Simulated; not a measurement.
Crystal: YbSi.

```
CELL_PARAMETERS angstrom
2.27035 -5.30911 0.00000
2.27035 5.30911 0.00000
0.00000 0.00000 3.88198
ATOMIC_POSITIONS crystal
Yb 0.86174 0.13826 0.75000
Yb 0.13826 0.86174 0.25000
Si 0.56935 0.43065 0.75000
Si 0.43065 0.56935 0.25000
```

The cell comes from a database or a generator and needn't be the stable form of this composition.

Program: an electronic-structure code. Alike in all runs: potentials or basis all-electron LAPW, scalar-relativistic; spin collinear, ferromagnetic start; cell as given; k mesh 7 × 7 × 7; smearing fermi-dirac 0.05 eV.

Task: Order these runs on this cell by their pressure, lowest first.
A. level LDA; cutoff (eV) 201; basis error allowed 0.002 eV/atom
B. level PBEsol; cutoff (eV) 216; basis error allowed 0.001 eV/atom
C. level r2SCAN; cutoff (eV) 201; basis error allowed 0.002 eV/atom

Result: A (-7.6 GPa), B (-5.6 GPa), C (-3.8 GPa).

Caveats: an open f shell can end in a state above the lowest; the starting moments weren't kept.

Wall time of the runs with 4 atoms in the input: LDA band structure, 66 s; PBEsol single point, 87 s; r2SCAN band structure, 2.1 min. They ran on 4 threads of Arm Neoverse V2. The times give a sense of scale, and aren't a controlled comparison. The hosts were shared, and the program was a development build.
